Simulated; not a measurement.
This script for the DFT code, driven from Python starts 2 runs on BAs, space group P6_3mc. What input does the engine get in each?

`soc_bas.py`
```python
"""Levels of BAs without and with spin-orbit coupling."""

import warnings

import dft
import numpy as np

warnings.simplefilter("ignore", dft.DeckWarning)

vectors = np.array([
    [3.390934, 0.0, 0.0],
    [-1.695467, 2.936635, 0.0],
    [0.0, 0.0, 5.609546],
])
xtal = (
    dft.Lattice.of(vectors)
    .atom("B", (1 / 3, 2 / 3, 0.374676))
    .atom("B", (2 / 3, 1 / 3, 0.874676))
    .atom("As", (1 / 3, 2 / 3, 0.000323))
    .atom("As", (2 / 3, 1 / 3, 0.500323))
)

setup = (
    xtal.calculation()
    .functional("lda")
    .kpoints(12, 12, 4)
    .occupations("fixed")
    .band_table()
)
for label, variant in (("scalar-relativistic", setup), ("spin-orbit", setup.spin(soc=True))):
    rep = variant.run(threads=1).report
    zero = rep["band_edges_ev"][0] if rep.get("band_edges_ev") else rep["fermi_energy_ev"]
    near = [round(e - zero, 3) for e in rep["eigenvalues_ev"][0] if abs(e - zero) < 2]
    print(label)
    print("  band edges (eV):", [round(e, 3) for e in rep.get("band_edges_ev") or []] or "none reported")
    print("  levels at k =", rep["kpoints_frac"][0], "within 2 eV of the zero:", near)
```

Run 1:
```yaml
crystal:
  lattice:
    - [3.390934, 0.0, 0.0]
    - [-1.695467, 2.936635, 0.0]
    - [0.0, 0.0, 5.609546]
  atoms:
    - { symbol: B, position: [0.3333333333333333, 0.6666666666666666, 0.374676] }
    - { symbol: B, position: [0.6666666666666666, 0.3333333333333333, 0.874676] }
    - { symbol: As, position: [0.3333333333333333, 0.6666666666666666, 0.000323] }
    - { symbol: As, position: [0.6666666666666666, 0.3333333333333333, 0.500323] }
kpoints:
  mp_grid:
    grid: [12, 12, 4]
hamiltonian:
  xc: lda
scf:
  occupations:
    method: fixed
output:
  eigenvalues: true
```

Run 2, against run 1:
```diff
+magnetization:
+  noncollinear: true
+  spin_orbit: true
```

```console
$ python soc_bas.py
scalar-relativistic
  band edges (eV): [10.671, 11.768]
  levels at k = [0.0, 0.0, 0.0] within 2 eV of the zero: [-0.349, -0.0, 0.0]
spin-orbit
  band edges (eV): [10.741, 11.767]
  levels at k = [0.0, 0.0, 0.0] within 2 eV of the zero: [-0.46, -0.46, -0.115, -0.115, -0.0, 0.0, 1.957, 1.957]
```

Notes:
- The computed bands are complete only to about 2.7 eV above the Fermi level.
- This cell is a computed structure, which may not be the phase found in nature.
- Levels are Kohn-Sham eigenvalues on this mesh.
- With spin-orbit coupling each level holds one electron and, with inversion or at time-reversal points, comes in pairs; a window in energy can cut a split set.
- The whole script took 32 s on 1 thread of Arm Neoverse V2, with other jobs on the host, peak memory 0.64 GiB.
